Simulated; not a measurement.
CsFe2As2:

```xyz
5
Lattice="-1.8358 1.8358 8.0064 1.8358 -1.8358 8.0064 1.8358 1.8358 -8.0064" Properties=species:S:1:pos:R:3 pbc="T T T"
Cs    0.0000    0.0000    0.0000
As    0.0000    0.0000    5.5143
As    0.0000    0.0000   10.4986
Fe    1.8358    0.0000    4.0032
Fe    0.0000    1.8358    4.0032
```

The cell is a database's computed one.

Alike in all runs: program unnamed; functional PBE; potentials or basis built-in PAW; cutoff 420 eV (not typed: the program's choice for these potentials); k mesh 9 × 9 × 9; occupations fermi-dirac, width 0.05 eV.

The same cell was started in several ways:

```csv
start,free energy over the lowest (meV/atom),net moment (μB),site or absolute moments (μB),gap
"collinear spin, program default start; fixed moment 0",32.2,0.00,-,-
"collinear spin, ferromagnetic start of up to 2.25 μB; fixed moment 4.5",85.5,4.50,Cs +0.03; As -0.03; Fe +2.15,-
"collinear spin, ferromagnetic start of up to 6 μB; fixed moment 12",2376.5,12.00,Cs +0.37; As +0.62; Fe +3.67,-
"collinear spin, ferromagnetic start of up to 1.5 μB; fixed moment 3",9.5,3.00,Cs +0.00; As -0.07; Fe +1.56,-
"collinear spin, ferromagnetic start of up to 0.75 μB; fixed moment 1.5",0.0,1.50,Cs -0.02; As -0.08; Fe +0.92,-
"collinear spin, ferromagnetic start of up to 3 μB; fixed moment 6",185.4,6.00,Cs +0.06; As +0.04; Fe +2.63,-
"collinear spin, ferromagnetic start of up to 4.5 μB; fixed moment 9",752.2,9.00,Cs +0.11; As +0.34; Fe +3.32,-
"collinear spin, ferromagnetic start of up to 3.75 μB; fixed moment 7.5",367.5,7.50,Cs +0.09; As +0.16; Fe +3.04,-
```

All polarised runs hold their moment fixed, so the table maps the energy against it. A still lower state may exist.

Caveats: the total moment is fixed, so each spin has its own Fermi level; forces of over 1 eV/Å show positions far from the minimum, so gaps and moduli don't describe the material at rest (some runs).

Timing: 8 timed runs behind this (PBE single point; inputs of 5 atoms) needed 15 to 50 s of wall time each (median 32 s), on 2 threads of Arm Neoverse V1. Launch command: `dft run input.yaml --threads 2 --pin off --max-ram 5632MiB --backend cpu --events-out ev --progress --plain --runs-dir out`. The hosts were shared, so the times are rough. The program was a development build.
